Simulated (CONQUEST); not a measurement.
Crystal: C.

```xyz
4
Lattice="2.5221 0.0000 0.0000 0.0000 2.5221 0.0000 0.0000 0.0000 3.5667" Properties=species:S:1:pos:R:3 pbc="T T T"
C     0.0000    1.2610    0.8917
C     1.2610    0.0000    2.6751
C     0.0000    0.0000    1.7834
C     1.2610    1.2610    0.0000
```

This isn't the form of C at room conditions, which is graphite.

| Item | Value |
| --- | --- |
| Program | CONQUEST 1.3 |
| Task | single point |
| Functional | PBE |
| Potentials or basis | PseudoDojo NC PBE, DZ, grid cutoff 120 Ha |
| k mesh | 8 × 8 × 6 |
| Occupations | fermi-dirac, width 0.05 eV |
| Spin | no spin polarisation |

On this cell: pressure 13.5 GPa; largest force zero by symmetry; band gap on the k mesh 5.23 eV.

The same run follows on a disturbed copy (atoms moved at random, drawn with an rms of 0.05 Å):

```
C
1.0
     2.52207    0.00000    0.00000
     0.00000    2.52207    0.00000
     0.00000    0.00000    3.56674
C
4
Cartesian
  0.0116 1.2544 0.8932
  1.2726 2.5154 2.6766
  1.2296 1.2493 3.5451
  2.4906 2.5103 1.7618
```

Q: What changes?

A: The energy moves by +22.1 meV/atom; pressure 14.1 GPa; largest force 1.744 eV/Å; band gap on the k mesh 4.25 eV.

Forces in eV/Å, atoms in the order of the input:
```
C   -1.543 -0.213 -0.782
C   -1.543 -0.213 -0.782
C    1.545  0.211  0.781
C    1.545  0.211  0.781
```

Caveats: the atomic basis is small; the basis of atomic orbitals isn't converged, which shifts pressures, moduli and gaps; the run breaks the cell's symmetry a little (some runs).

A k mesh can miss the band edges.

Two timed runs behind this (PBE single point) needed 22 s of wall time each, on one thread of AMD EPYC 9R45 (Zen 5). Launch command: `Conquest`. The hosts were shared with other jobs, which can slow a run.
